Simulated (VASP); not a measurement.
Crystal: Si.

```xyz
8
Lattice="4.7906 2.6946 1.8866 -4.7414 2.6361 1.8479 -0.0260 -5.3797 1.9380" Properties=species:S:1:pos:R:3 pbc="T T T"
Si    2.3855   -2.4031    2.3958
Si    0.0067   -0.0141    1.6289
Si    0.9648    3.2019    2.3405
Si   -2.3623    2.3540    3.2767
Si   -0.9416   -3.2509    3.3320
Si    0.0165   -0.0349    4.0437
Si    3.3444    0.8111    3.3138
Si   -3.3212   -0.8601    2.3587
```

The cell isn't the ideal one: cell strained at random at fixed volume.

* Program: VASP 6.6.1
* Task: relaxation of cell and atoms
* Functional: PBE
* Dispersion: ULG
* Potentials or basis: VASP PAW PBE potentials, release 64 (Si)
* Cutoff: 600 eV
* k mesh: 6 × 6 × 6
* Occupations: fermi-dirac, width 0.05 eV
* Spin: no spin polarisation

At the start: pressure -2.8 GPa; volume 18.12 Å³/atom.

**Question.** How do energy, volume and symmetry change on relaxing?

**Answer.** Over 15 steps the energy falls by 13.8 meV/atom and the volume is 17.39 Å³/atom (-4.0 %); space group R-3 (No. 148, to 0.05 Å).

Step by step:
```tsv
step	energy change (eV)	largest force (eV/Å)	pressure (GPa)	volume (Å³)
1	0.0000	0.2729	-2.79	144.98
2	-0.0698	0.4210	1.67	138.42
3	-0.0780	0.3067	0.50	139.97
4	-0.0968	0.1395	-0.03	140.02
5	-0.0979	0.1698	-0.20	140.03
6	-0.1016	0.0987	0.02	139.60
7	-0.1017	0.1171	0.06	139.54
8	-0.1045	0.0943	0.07	139.46
9	-0.1084	0.0704	0.08	139.23
10	-0.1098	0.0535	-0.21	139.45
11	-0.1099	0.0442	-0.14	139.40
12	-0.1106	0.0327	0.07	139.02
13	-0.1106	0.0229	0.03	139.09
14	-0.1107	0.0149	-0.04	139.14
15	-0.1107	0.0095	-0.01	139.12
```

Final structure:
```
CELL_PARAMETERS angstrom
4.65615 2.68781 1.85164
-4.65707 2.68869 1.85280
0.00023 -5.37667 1.85224
ATOMIC_POSITIONS crystal
Si 0.52897 0.02600 0.72426
Si 0.28294 0.28287 0.28279
Si 0.72415 0.52874 0.02591
Si 0.47103 0.97400 0.27574
Si 0.27585 0.47126 0.97409
Si 0.71706 0.71713 0.71721
Si 0.97408 0.27581 0.47110
Si 0.02592 0.72419 0.52890
```

Caveat: atom-pairwise D2, TS and ULG terms overbind metals; pairwise dispersion overbinds metals, which lowers pressure and volume.

The VASP run behind this (8 atoms in its input) took 32 min of wall time on one MPI rank of Intel Xeon 6975P-C (Granite Rapids). The command was `mpirun -np 1 vasp_std > vasp.out`. The host was shared, so the time is rough.
